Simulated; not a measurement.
## NbGa$_{3}$: one input, then a changed one

The cell is a measured one (Crystallography Open Database entry 8107412); the temperature and pressure of the measurement aren't taken into account, and nothing was relaxed.

First run: DFT, PBE, all-electron PAW with datasets made for the crystal, scalar-relativistic.

Command: `dft run input.yaml --threads 1 --pin off --max-ram 4096MiB --backend cpu --events-out ev --progress --plain --runs-dir out` The run took 2.2 min on 1 thread of Arm Neoverse V1 (shared host), peak memory 1.4 GiB.

```yaml
crystal:
  lattice:
    - [-1.8965, 1.8965, 4.35245]
    - [1.8965, -1.8965, 4.35245]
    - [1.8965, 1.8965, -4.35245]
  atoms:
    - { symbol: Nb, position: [0.0, 0.0, 0.0] }
    - { symbol: Ga, position: [0.5, 0.5, 0.0] }
    - { symbol: Ga, position: [0.75, 0.25, 0.5] }
    - { symbol: Ga, position: [0.25, 0.75, 0.5] }
kpoints:
  mp_grid: { grid: [14, 14, 14] }
  band_path:
    path:
      - [0.0, 0.0, 0.0]
      - [0.0, 0.0, 0.5]
      - [0.25, 0.25, 0.25]
      - [0.0, 0.5, 0.0]
      - [0.0, 0.0, 0.0]
      - [0.5, 0.5, -0.5]
      - [0.2974655067, 0.7025344933, -0.2974655067]
      - [-0.2974655067, 0.2974655067, 0.2974655067]
      - [0.0, 0.0, 0.0]
    npoints: 8
scf:
  occupations: { method: fermi_dirac, width: 0.05 }
hamiltonian:
  xc: pbe
  pseudopotentials: { kind: all_electron, datasets: crystal }
output:
  forces: true
  stress: true
  eigenvalues: true
  efg: { contact_densities: true }
```

Result: converged; pressure 3.64 GPa; no gap on the k mesh; 13 SCF iterations.

The input is then changed:

```diff
@@ -24,5 +24,5 @@
     npoints: 8
 scf:
-  occupations: { method: fermi_dirac, width: 0.05 }
+  occupations: { method: tetrahedron_uncorrected }
 hamiltonian:
   xc: pbe
```

Problem. What does the second run give?

Solution. It converged; energy at zero smearing +0.7 meV/atom from the first run; pressure 3.65 GPa; no gap on the k mesh; 13 SCF iterations.

The results part of its log:

```
SCF 1 converged in 13 iterations: F = -262646.447960 eV  dr2 = 1.88e-8
  greatest PAW one-centre occupation: 0.996 electrons in one spin orbital (limit 2), on the Nb atom at site 0 (counted from 0), in its partial waves of l = 0
NSCF: frozen V_eff on 65 k-points
SCF converged after 13 iterations
Free energy (F): -262646.447960 eV
Harris-Foulkes:  -262646.447960 eV  (|F-HF|=3.64e-8)
Internal energy: -262646.447958 eV  (E = F + TS)
E sigma→0 (E₀):  -262646.447960 eV
Entropy (-TS):   -0.000001 eV (-0.000 meV/atom)
Past the cutoff: the bands carry plane waves up to 1.75 times it, of which those up to 1.5 times it add -0.000308 eV an atom, each by itself; the spheres take 0.000349 eV an atom off the energy for waves past 1.75 times it
By the cutoff:   a pressure is off by up to 0.008 GPa (1.2 times the spheres' own share and the shells' term, over an atom's volume, and 0.004 GPa: a bound that held against runs at twice the plane waves)
Past the cutoffs: a stress includes 0.0017 GPa for waves and charges beyond them, in addition to the slope of what the spheres take
In the spheres:  the bands' charges fall short by 4.6e-7 e at most (sound up to 1e-3)
Fermi energy:    17.358340 eV
--- Per-component energies (eV) ---
  The terms above E_closure are by the made datasets' own strengths, without shells solved beside the bands.
--- Forces (eV/Å), atoms counted from 1 ---
  atom   1  Nb     0.00000000     0.00000000     0.00000000
  atom   2  Ga     0.00000000     0.00000000    -0.00000000
  atom   3  Ga     0.00000000    -0.00000000     0.00000000
  atom   4  Ga    -0.00000000    -0.00000000    -0.00000000
  max |Σ_I F_I| component: 3.82e-17 eV/Å
--- Stress (GPa, compression-positive) ---
        3.592389       0.000000       0.000000
        0.000000       3.592389       0.000000
        0.000000      -0.000000       3.775078
  P = ⅓ Tr σ = 3.6533 GPa (36.533 kbar)
--- PAW observables at the nuclei: V_zz in 10²¹ V/m², potentials from the cell's mean, atoms counted from 1 ---
  atom   1  Nb V_zz =    -6.773149   η = 0.0000   by run symmetry: allowed
            electrostatic potential = -6141.440104 V   contact ρ = 540951.486075 e/Å³
  atom   2  Ga V_zz =   +12.017627   η = 0.0000   by run symmetry: allowed
            electrostatic potential = -4138.354722 V   contact ρ = 187501.686203 e/Å³
  atom   3  Ga V_zz =    -2.627144   η = 0.0000   by run symmetry: allowed
            electrostatic potential = -4138.362903 V   contact ρ = 187487.109497 e/Å³
  atom   4  Ga V_zz =    -2.627144   η = 0.0000   by run symmetry: allowed
            electrostatic potential = -4138.362903 V   contact ρ = 187487.109497 e/Å³
--- Band table (eV; the first three rows and the last of 244) ---
  k-point 0: bands = ["-37.7035", "-13.8764", "-13.8764", "-13.7215", "1.8576", "1.9700", "1.9962", "2.0934", "2.0934", "2.1258", "2.1270", "2.1607", "2.1607", "2.1850", "2.3883", "2.3932", "2.3932", "2.4388", "2.5961", "5.4662", "12.3726", "13.8447", "14.6969", "15.0091", "15.0091", "17.1121", "17.7211", "19.0566", "19.0566"]
  k-point 1: bands = ["-37.7032", "-13.8810", "-13.8796", "-13.7209", "1.8722", "1.9795", "2.0071", "2.0912", "2.0956", "2.1266", "2.1274", "2.1545", "2.1772", "2.1955", "2.3781", "2.3816", "2.3980", "2.4308", "2.5765", "5.5838", "12.4648", "13.6573", "14.4201", "14.6266", "15.2338", "16.9651", "17.8174", "19.1791", "19.3253"]
  k-point 2: bands = ["-37.7022", "-13.8930", "-13.8885", "-13.7194", "1.9056", "2.0074", "2.0346", "2.0847", "2.1047", "2.1199", "2.1325", "2.1625", "2.2122", "2.2158", "2.3494", "2.3596", "2.3927", "2.4086", "2.5306", "5.9333", "12.7077", "13.3397", "13.4868", "14.4656", "15.5955", "15.7357", "18.9610", "19.3857", "19.4240"]
  k-point 243: bands = ["-37.7034", "-13.8765", "-13.8765", "-13.7304", "1.8819", "1.8946", "1.9381", "1.9381", "2.0418", "2.0912", "2.1024", "2.1707", "2.3531", "2.3531", "2.3567", "2.3567", "2.4370", "2.4557", "2.5961", "7.1944", "8.0864", "13.9474", "15.7463", "15.7463", "16.2680", "17.4140", "17.4140", "17.7511", "20.4261"]
```
